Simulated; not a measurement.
The system is LuC2.

```
Lu C
1.0
    -1.78296    1.78296    3.02895
     1.78296   -1.78296    3.02895
     1.78296    1.78296   -3.02895
Lu C
1 2
Direct
  0.00000 0.00000 0.00000
  0.39206 0.39206 0.00000
  0.60794 0.60794 0.00000
```

The cell comes from a database or a generator and needn't be the stable form of this composition.

Base run:

- Program: an electronic-structure code
- Functional: PBEsol
- Potentials or basis: built-in PAW
- Cutoff: 420 eV
- Density cutoff: 1680 eV
- k mesh: 10 × 10 × 10
- Occupations: fermi-dirac, width 0.05 eV
- Spin: no spin polarisation

Its results: band gap on the k mesh none (metal or under the smearing width); pressure -5.1 GPa; largest force 0.011 eV/Å.

**Question.** The run is repeated on the same cell with these changes: functional from PBEsol to LDA; occupations from fermi-dirac, width 0.05 eV to gaussian, width 0.1 eV. What comes out?

**Answer.** Band gap on the k mesh none (metal or under the smearing width); pressure -9.6 GPa; largest force 0.431 eV/Å.

Caveats: the PAW data sets come from PBE, with cores solved anew for the run's functional, which leaves a small shift of forces and pressure.

Not every run made on this cell is shown here.

Wall times with 3 atoms in the input: LDA single point, 6.5 s on one thread of Intel Xeon at 2.3 GHz; PBEsol band structure, 6.7 s on 2 threads of Intel Xeon Platinum 8375C (Ice Lake). This isn't a like-for-like benchmark. The hosts were shared, and the program was a development build.
